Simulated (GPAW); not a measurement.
# MoP (P-6m2) in GPAW: further runs, part 3 of 3

GPAW 26.7.0. The steps go on from the part before.

## Step 5: Band structure, optB88-vdW, spin-orbit coupling, no magnetisation

File run.py:

```python
import numpy as np
from ase.dft.bandgap import bandgap
from ase.io import read, write
from gpaw import GPAW, PW
from gpaw.spinorbit import soc_eigenstates

atoms = read('MoP.xyz')

calc = GPAW(mode=PW(600),
            xc={'name': 'optB88-vdW', 'backend': 'libvdwxc'},
            kpts={'size': (7, 7, 6), 'gamma': True},
            occupations={'name': 'fermi-dirac', 'width': 0.05},
            nbands=20,
            convergence={'density': 1e-05, 'energy': 1e-05},
            maxiter=150,
            legacy_gpaw=True,
            txt='gpaw.txt')
atoms.calc = calc
energy = atoms.get_potential_energy()
forces = atoms.get_forces()
calc.write('gs.gpw')
write('result.traj', atoms)
print(f'Energy: {energy:.6f} eV')
print('Forces (eV/A):')
print(forces.round(4))
print('Fermi level:', round(calc.get_fermi_level(), 4), 'eV')
print(f'Gap: {bandgap(calc)[0]:.4f} eV, direct: {bandgap(calc, direct=True)[0]:.4f} eV')

path = atoms.cell.bandpath('GMKGALHA,LM,KH', npoints=60, eps=1e-4)
bs_calc = calc.fixed_density(kpts=path, symmetry='off', nbands=30,
                             convergence={'bands': 'CBM+6.0', 'eigenstates': 1e-6}, txt='bands.txt')
bs = bs_calc.band_structure()
bs.write('bs.json')
print(f'Gap on the path: {bandgap(bs_calc)[0]:.4f} eV')

soc = soc_eigenstates(bs_calc, theta=54.7, phi=45)
np.savetxt('soc_bands.dat', soc.eigenvalues(), fmt='%.4f')
mesh = soc_eigenstates('gs.gpw', theta=54.7, phi=45)
np.savetxt('soc_mesh.dat', mesh.eigenvalues(), fmt='%.4f')
print('Fermi level with spin-orbit coupling:', round(mesh.fermi_level, 4), 'eV')
```

File MoP.xyz:

```xyz
2
Lattice="3.2230000000 0.0000000000 0.0000000000 -1.6115000000 2.7911998764 0.0000000000 0.0000000000 0.0000000000 3.1910000000" Properties=species:S:1:pos:R:3 pbc="T T T"
Mo     0.0000000000      0.0000000000      0.0000000000
P     -0.0000000002      1.8607999177      1.5955000000
```

Potentials or basis: GPAW PAW data sets (gpaw-data 1.2.1), pw.

Command:

```sh
$ OMP_NUM_THREADS=1 python run.py
```

gpaw.txt:

```text
___ ___ ___ _ _ _
 |   |   |_  | | | |
 | | | | | . | | | |
 |__ |  _|___|_____|  26.7.0
 |___|_|

Input parameters:
  convergence: {density: 1e-05,
                energy: 1e-05}
  kpts: {gamma: True,
         size: (7, 7, 6)}
  maxiter: 150
  mode: {ecut: 600.0,
         name: pw}
  nbands: 20
  occupations: {name: fermi-dirac,
                width: 0.05}
  xc: {backend: libvdwxc,
       name: optB88-vdW}

System changes: positions, numbers, cell, pbc, initial_charges, initial_magmoms

Initialize ...

species:
  Mo:
    name:    Molybdenum
    Z:       42.0
    valence: 14
    core:    28
    charge:  0.0  # [|e|]
    compensation charges:
      type: gauss
      rc: 0.38  # [Å]
      lmax: 2
    cutoffs:
      filter: 2.16  # [Å]
      core: 1.42  # [Å]
    projectors
    | kind |    occ | energy [eV] | rcut [Å] |
    |------|--------|-------------|----------|
    |   4s |  2.000 |     -64.307 |    1.238 |
    |   5s |  1.000 |      -4.084 |    1.238 |
    |   4p |  6.000 |     -38.491 |    1.296 |
    |   5p |  0.000 |      -1.044 |    1.296 |
    |   4d |  5.000 |      -3.754 |    1.296 |
    |    d |        |      23.458 |    1.296 |

    Using partial waves for Mo as LCAO basis

  P:
    name:    Phosphorus
    Z:       15.0
    valence: 5
    core:    10
    charge:  0.0  # [|e|]
    compensation charges:
      type: gauss
      rc: 0.30  # [Å]
      lmax: 2
    cutoffs:
      filter: 1.69  # [Å]
      core: 1.81  # [Å]
    projectors
    | kind |    occ | energy [eV] | rcut [Å] |
    |------|--------|-------------|----------|
    |   3s |  2.000 |     -13.968 |    0.953 |
    |   3p |  3.000 |      -5.506 |    0.953 |
    |    s |        |      13.244 |    0.953 |
    |    p |        |      21.705 |    0.953 |
    |    d |        |       0.000 |    0.953 |

    Using partial waves for P as LCAO basis

Reference energy: -119436.986290  # eV

Spin-paired calculation

Convergence criteria:
 Maximum [total energy] change in last 3 cyles: 1e-05 eV / valence electron
 Maximum integral of absolute [dens]ity change: 1e-05 electrons / valence electron
 Maximum integral of absolute [eigenst]ate change: 4e-08 eV^2 / valence electron
 Maximum number of scf [iter]ations: 150
 (Square brackets indicate name in SCF output, whereas a 'c' in
 the SCF output indicates the quantity has converged.)

Symmetries present (total): 12

  ( 1  1  0)  ( 1  1  0)  ( 1  0  0)  ( 1  0  0)  ( 0  1  0)  ( 0  1  0)
  ( 0 -1  0)  ( 0 -1  0)  ( 0  1  0)  ( 0  1  0)  (-1 -1  0)  (-1 -1  0)
  ( 0  0  1)  ( 0  0 -1)  ( 0  0  1)  ( 0  0 -1)  ( 0  0  1)  ( 0  0 -1)

  ( 0 -1  0)  ( 0 -1  0)  (-1  0  0)  (-1  0  0)  (-1 -1  0)  (-1 -1  0)
  (-1  0  0)  (-1  0  0)  ( 1  1  0)  ( 1  1  0)  ( 1  0  0)  ( 1  0  0)
  ( 0  0  1)  ( 0  0 -1)  ( 0  0  1)  ( 0  0 -1)  ( 0  0  1)  ( 0  0 -1)

294 k-points: 7 x 7 x 6 Monkhorst-Pack grid + [0.000000,0.000000,1/12]
32 k-points in the irreducible part of the Brillouin zone
       k-points in crystal coordinates                weights
   0:     0.00000000    0.00000000    0.00000000          1/294
   1:     0.00000000    0.00000000    0.16666667          2/294
   2:     0.00000000    0.00000000    0.33333333          2/294
   3:     0.00000000    0.00000000    0.50000000          1/294
   4:     0.14285714    0.00000000    0.00000000          6/294
   5:     0.14285714    0.00000000    0.16666667         12/294
   6:     0.14285714    0.00000000    0.33333333         12/294
   7:     0.14285714    0.00000000    0.50000000          6/294
   8:     0.28571429   -0.14285714    0.00000000          6/294
   9:     0.28571429   -0.14285714    0.16666667         12/294
          ...
  31:     0.42857143    0.42857143    0.50000000          6/294

Wave functions: Plane wave expansion
  Cutoff energy: 600.000 eV
  Number of coefficients (min, max): 936, 972
  Pulay-stress correction: 0.000000 eV/Ang^3 (de/decut=0.000000)
  Using FFTW library
  ScaLapack parameters: grid=1x1, blocksize=None
  Wavefunction extrapolation:
    Improved wavefunction reuse through dual PAW basis

Occupation numbers: Fermi-Dirac:
  width: 0.0500  # eV

Eigensolver
   Davidson(niter=2)

Densities:
  Coarse grid: 20*20*20 grid
  Fine grid: 40*40*40 grid
  Total Charge: 0.000000

Density mixing:
  Method: separate
  Backend: msr1
  Linear mixing parameter: 0.05
  old densities: 10
  Width of damping distribution: 1.1
  Damping of long wavelength oscillations: 20

Hamiltonian:
  XC and Coulomb potentials evaluated on a 40*40*40 grid
  Using the optB88 Exchange-Correlation functional
  External potential:
    NoExternalPotential

XC parameters: optB88 with libvdwxc
  Mode: serial
  Semilocal: GGA_X_OPTB88_VDW+LDA_C_PW with 2 nearest neighbor stencil
  Corresponding non-local functional: vdW-DF
  Local blocksize: 40 x 40 x 40
  PAW datasets: PBE

Number of atoms: 2
Number of atomic orbitals: 17
Number of bands in calculation: 20
Number of valence electrons: 19
Bands to converge: occupied

... initialized

Initializing position-dependent things.

Density initialized from atomic densities
Creating initial wave functions:
  17 bands from LCAO basis set
  3 bands from random numbers

         P

       Mo

Atomic positions and initial magnetic moments

Positions:
   0 Mo     0.000000    0.000000    0.000000    ( 0.0000,  0.0000,  0.0000)
   1 P     -0.000000    1.860800    1.595500    ( 0.0000,  0.0000,  0.0000)

Unit cell:
           periodic     x           y           z      points  spacing
  1. axis:    yes    3.223000    0.000000    0.000000    20     0.1396
  2. axis:    yes   -1.611500    2.791200    0.000000    20     0.1396
  3. axis:    yes    0.000000    0.000000    3.191000    20     0.1595

  Lengths:   3.223000   3.223000   3.191000
  Angles:   90.000000  90.000000 120.000000

Effective grid spacing dv^(1/3) = 0.1531

iter:   1   -56.686058
iter:   2   -56.431960   -0.86  -1.15
iter:   3   -55.754017   -1.17  -1.21
iter:   4   -55.710892   -2.66  -1.63
iter:   5   -55.717213   -2.49  -1.75
iter:   6   -55.714558   -3.93  -2.59
iter:   7   -55.714529   -4.97  -2.92
iter:   8   -55.714521c  -6.30  -3.66
iter:   9   -55.714522c  -6.77  -3.87
iter:  10   -55.714521c  -7.95c -4.82
iter:  11   -55.714522c  -8.84c -5.34c

Converged after 11 iterations.

Dipole moment: (-1.796552, 1.037240, 0.000000) |e|*Ang

Energy contributions relative to reference atoms: (reference = -119436.986290)

Kinetic:         +7.438362
Potential:       -9.829850
External:        +0.000000
XC:             -52.904853
Entropy (-ST):   -0.008969
Local:           -0.413696
SIC:             +0.000000
--------------------------
Free energy:    -55.719006
Extrapolated:   -55.714522

Non-local optB88 correlation energy: 0.600681
Semilocal GGA_X_OPTB88_VDW+LDA_C_PW energy: -132.070433
(Not including atomic contributions)
Showing only first 2 kpts
 Kpt  Band  Eigenvalues  Occupancy
  0     7      9.10664    2.00000
  0     8     11.65261    1.99999
  0     9     12.61409    0.00251
  0    10     12.61409    0.00251

  1     7      9.30250    2.00000
  1     8     11.66889    1.99999
  1     9     11.74906    1.99995
  1    10     11.74907    1.99995

Fermi level: 12.28018

No gap
No difference between direct/indirect transitions

Forces in eV/Ang:
  0 Mo    0.00000    0.00000    0.00000
  1 P     0.00000    0.00000    0.00000

Writing to gs.gpw (mode='')
```

Hardware: 1 thread of Intel Xeon at 2.80GHz (Skylake/Cascade Lake), shared host.

Results:

| Item | Value |
| --- | --- |
| Free energy | -55.7190 eV |
| Band gap along the path | none (metal or under the smearing width) |

Levels at the corners of the path, in eV from the Fermi level:
| point | band 16 | band 17 | band 18 | band 19 | band 20 | band 21 |
| --- | --- | --- | --- | --- | --- | --- |
| Γ | -3.14 | -0.63 | -0.63 | 0.28 | 0.28 | 0.38 |
| M | -3.52 | -1.19 | -1.19 | -0.35 | -0.35 | 1.75 |
| K | -3.63 | -1.45 | -1.37 | -0.10 | 0.06 | 0.76 |
| Γ | -3.14 | -0.63 | -0.63 | 0.28 | 0.28 | 0.38 |
| A | -2.59 | -1.62 | -1.62 | -1.48 | -1.48 | 1.35 |
| L | -4.30 | -0.87 | -0.87 | 1.46 | 1.46 | 1.84 |
| H | -3.10 | -1.20 | -1.14 | 1.55 | 1.56 | 3.25 |
| A | -2.59 | -1.62 | -1.62 | -1.48 | -1.48 | 1.35 |
| L | -4.30 | -0.87 | -0.87 | 1.46 | 1.46 | 1.84 |
| M | -3.52 | -1.19 | -1.19 | -0.35 | -0.35 | 1.75 |
| K | -3.63 | -1.45 | -1.37 | -0.10 | 0.06 | 0.76 |
| H | -3.10 | -1.20 | -1.14 | 1.55 | 1.56 | 3.25 |

Caveat: spin-orbit coupling was added after a scalar SCF, so levels and gaps hold it while energy, forces, pressure and moments don't; this program's spin-orbit splittings come out too wide for heavy elements; the PAW data sets were made with another functional, which shifts forces and pressure a little.

## Step 6: The runs side by side

| level | potentials or basis | spin | U | band points | spin axis theta (degrees) | spin axis phi (degrees) | soc after scf | older calculator (legacy_gpaw) | pressure (GPa) |
| --- | --- | --- | --- | --- | --- | --- | --- | --- | --- |
| PBE+U | GPAW PAW data sets (gpaw-data 1.2.1), pw | off | Mo d U = 1 eV | 100 | - | - | - | - | 2.8 |
| PBEsol | PAW data sets generated in the run's folder for this functional, pw | SOC, no magnetisation | - | 60 | 0 | 0 | second variation | - | -3.4 |
| LDA | the program's PAW data sets (release 1.2.1) made for this functional, pw | SOC, no magnetisation | - | 80 | 90 | 45 | second variation | - | -7.4 |
| optB88-vdW | GPAW PAW data sets (gpaw-data 1.2.1), pw | SOC, no magnetisation | - | 60 | 54.7 | 45 | second variation | yes | - |

Alike in all rows: task band structure; cell as given; k mesh 7 × 7 × 6; cutoff (eV) 600; smearing fermi-dirac 0.05 eV.

Caveats: spin-orbit coupling was added after a scalar SCF, so levels and gaps hold it while energy, forces, pressure and moments don't (some runs); this program's spin-orbit splittings come out too wide for heavy elements (some runs); U without spin polarisation on a metal has little footing (some runs); the U is typed as a test and isn't derived for this compound (some runs); the PAW data sets were made with another functional, which shifts forces and pressure a little (some runs).

Total energies depend on the potentials used, so only differences within one code and one set of settings carry meaning.
